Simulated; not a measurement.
The system is LaNiC2.

```
La Ni C
1.0
     3.99680    0.00000    0.00000
     0.00000    2.26940    3.05973
     0.00000   -2.26940    3.05973
La Ni C
1 1 2
Direct
  0.00000 0.00054 0.00054
  0.50000 0.61158 0.61158
  0.50000 0.15180 0.45108
  0.50000 0.45108 0.15180
```

The cell is a database's computed one.

Base run:

| Property | Result |
| --- | --- |
| Program | unnamed code |
| Functional | PBE |
| Potentials or basis | built-in PAW |
| Cutoff | 600 eV |
| Density cutoff | 2400 eV |
| k mesh | 7 × 7 × 7 |
| Occupations | fermi-dirac, width 0.05 eV |
| Spin | collinear spin, ferromagnetic start |
| Starting moments | [0.0, 1.0, 0.0, 0.0] μB |

Its results: band gap on the k mesh none (metal or under the smearing width); pressure 1.5 GPa; net moment 0.00 μB per cell; largest force 0.114 eV/Å.

Question: The run is repeated on the same cell with these changes: functional from PBE to LDA; cutoff from 600 eV to 420 eV (not typed: the program's choice for these potentials). What comes out?

Answer: Band gap on the k mesh none (metal or under the smearing width); pressure -7.5 GPa; net moment 0.00 μB per cell; largest force 0.062 eV/Å.

LDA binds more tightly than PBE, so the same cell stands under less pressure.

Caveats: the starting moments weren't kept; spin-orbit coupling is left out, which moves the levels of the heavy elements (some runs); the PAW data sets come from PBE, with cores solved anew for the run's functional, which leaves a small shift of forces and pressure (some runs).

Wall time of the runs with 4 atoms in the input: PBE single point, 19 s; LDA band structure, 28 s. They ran on 2 threads of AMD EPYC 7B13 (Zen 3). Launch command: `dft run input.yaml --threads 2 --pin off --max-ram 5120MiB --backend cpu --events-out ev --progress --plain --runs-dir out`. This isn't a like-for-like benchmark. The hosts were shared with other jobs. The program was a development build.
